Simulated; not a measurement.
## Sc on a Si site in Si

Computed with a plane-wave PAW code (scalar-relativistic, PAW set soft_2): PBE, collinear spin where a state has unpaired electrons to hold, 420 eV cutoff, k-mesh 2×2×2 shifted by half a step.

The relaxed host crystal (Kohn–Sham gap 0.61 eV over the whole zone):

```xyz
2
Lattice="0.0000 2.7350 2.7350 2.7350 0.0000 2.7350 2.7350 2.7350 0.0000" Properties=species:S:1:pos:R:3 pbc="T T T"
Si    1.3675    1.3675    1.3675
Si    0.0000    0.0000    0.0000
```

Supercell of 32 atoms, rows of the matrix [[-1,3,-1],[3,-1,-1],[-1,-1,-1]] times the cell vectors; Sc on a Si site at (0.250, 0.250, 0.250) in fractions of the cell above. Atoms are relaxed at the host's cell; charged cells sit in a uniform background.

How does the lattice relax around the defect, and where do the electrons go?

Distances from the Sc atom (Å), by shell of the perfect crystal:

```
shell  perfect crystal  charge 0  charge -1
 4 Si             2.37      2.63       2.59
```

```
charge  moment of the cell (μB)  moment on Sc (μB)  gap of the cell on the mesh (eV)                                carriers
     0                     1.00               0.16                              0.00  in a band of the host or near its edge
    -1                     0.00               0.00                              0.80                       none in the bands
```

On this mesh the host's own supercell has a gap of 1.39 eV.

What do these numbers say about the valence and the carriers?

At charge 0 a carrier lies in a band of the host or at its edge (levels aligned by the semicore states), so it isn't shown to be bound to the defect (semilocal functionals spread carriers too far and can miss a bound one), and no level is taken from that state.

No formation energy is given, since the neutral cell holds a carrier in a band.

Caveats: semilocal functionals make gaps too small, which shifts levels too; small supercell, so energies and levels can be off by tenths of an eV; the atoms kept the symmetry of the start, so a distorted state could lie lower.

Scandium behaves here as a group 3 element on a group 4 site: with three valence electrons for four bonds, it leaves one hole in the neutral cell, and an added electron fills it. The charge -1 state is thus the closed-shell one, consistent with formally trivalent, d-empty Sc. Of the neutral cell's moment of 1.00 μB, only 0.16 μB sits on Sc, which suggests that the hole is mainly of Si 3p bonding character rather than a localised Sc 3d spin.

The neighbours move outward from 2.37 to 2.63 Å because Sc is larger than Si. The slight contraction to 2.59 Å on charging probably reflects the filling of a Sc–Si bonding combination and stronger attraction between Sc and its more electron-rich neighbours.

In the charged cell the gap on the mesh falls from the host's 1.39 eV to 0.80 eV, so Sc clearly perturbs the states around the gap, though this alone doesn't tell a raised filled state from a lowered empty one. Acceptor behaviour on this site doesn't establish p-type doping, since interstitial Sc could act as a compensating donor.

Run times: 6 of the runs behind this took 0.81 to 27 s of wall time each (median 2.7 s), on 8 threads of Arm Neoverse V2. For example: PBE cell relaxation (2 atoms), 0.9 s; PBE phonon run, 2.3 s; PBE single point (32 atoms), 3.1 s; PBE relaxation (2 runs, 32 atoms), 11 to 27 s each. Launch command: `dft run input.yaml --threads 8 --pin off --max-ram 16384MiB --backend cpu --events-out ev --progress --plain --runs-dir out`. This isn't a like-for-like benchmark. The machines were shared, and the program was a development build.
